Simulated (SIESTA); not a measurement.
**ZrO2: equation of state with PBEsol**

ZrO2:

```
Zr O
1.0
    -2.00760    2.00760    5.34589
     2.00760   -2.00760    5.34589
     2.00760    2.00760   -5.34589
Zr O
2 4
Direct
  0.75000 0.25000 0.50000
  0.00000 0.00000 0.00000
  0.54839 0.04839 0.50000
  0.95161 0.45161 0.50000
  0.20161 0.20161 0.00000
  0.79839 0.79839 0.00000
```

Measurements of this composition are mostly on another form, of space group No. 14.

```json
{
  "Program": "SIESTA 5.4.2",
  "Task": "equation of state",
  "Functional": "PBEsol",
  "Potentials or basis": "PseudoDojo 0.4 standard (PBEsol files)",
  "Basis": "DZP (energy shift 0.003 Ry; two zetas on semicore shells)",
  "Grid cutoff": "800 Ry",
  "Energy shift": "0.003 Ry",
  "k mesh": "7 × 7 × 7",
  "Occupations": "fermi-dirac, width 0.05 eV",
  "Spin": "no spin polarisation"
}
```

| Quantity | Value |
| --- | --- |
| Equilibrium volume | 14.61 Å³/atom |
| Bulk modulus at fixed shape and positions | 183 GPa |
| Pressure derivative of the bulk modulus | 3.9 |

Energy against volume, from the lowest point:
| volume (Å³/atom) | energy (meV/atom) |
| --- | --- |
| 13.502 | 54.56 |
| 13.790 | 28.89 |
| 14.077 | 11.71 |
| 14.364 | 2.40 |
| 14.652 | 0.00 |
| 14.939 | 4.04 |
| 15.226 | 13.85 |

All runs of the series together: 16 min on 1 thread of Arm Neoverse V1, with other jobs on the host.

Caveat: the cell was scaled at fixed shape and fractional positions, which overstates the stiffness of a crystal with free parameters, most of all of layers and chains; the basis of atomic orbitals isn't converged, which shifts pressures, moduli and gaps.
